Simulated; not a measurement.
**SrAlGe under changes of volume**

One of the cells (25.467 Å³/atom); the others are scaled copies at fixed shape and fractional positions:

```
Sr Ge Al
1.0
     4.29652    0.00000    0.00000
    -2.14826    3.72090    0.00000
     0.00000    0.00000    4.77902
Sr Ge Al
1 1 1
Direct
  0.00000 0.00000 0.00000
  0.33333 0.66667 0.50000
  0.66667 0.33333 0.50000
```

The cell comes from a database or a generator and needn't be the stable form of this composition.

| Quantity | Value |
| --- | --- |
| Program | unnamed code |
| Functional | PBE |
| Potentials or basis | built-in PAW |
| Cutoff | 420 eV (not typed: the program's choice for these potentials) |
| k mesh | 7 × 7 × 6 |
| Occupations | fermi-dirac, width 0.05 eV |
| Spin | no spin polarisation |

```tsv
volume (Å³/atom)	energy over the lowest point (meV/atom)	pressure (GPa)
23.939	24.91	4.5
24.449	?	?
24.958	4.97	1.9
25.467	0.87	0.8
25.977	0.00	-0.2
26.486	1.91	-1.0
26.995	6.50	-1.8
```

**Question.** What does the run at 24.449 Å³/atom give?

**Answer.** Energy over the lowest point 12.84 meV/atom; pressure 3.1 GPa.

Worked out: A Birch-Murnaghan fit of order 3 (a polynomial in V^(-2/3)) to the other rows has its minimum at 25.87 Å³/atom with B0 = V·E''(V) = 47 GPa and B' = 5.4 at fixed shape and positions, which overstates the stiffness. It gives 12.84 meV/atom at 24.449 Å³/atom, against the run's 12.84, and -dE/dV = 3.1 GPa, against 3.1.

Energies are extrapolated to zero smearing.

Cost: 7 timed runs behind this (PBE single point; inputs of 3 atoms) took 2.5 to 4.8 s of wall time each (median 3.5 s), on 2 threads of Intel Xeon at 2.7 GHz. Launch command: `dft run input.yaml --threads 2 --pin off --max-ram 5120MiB --backend cpu --events-out ev --progress --plain --runs-dir out`. The hosts were shared, so the times are rough. The program was a development build.
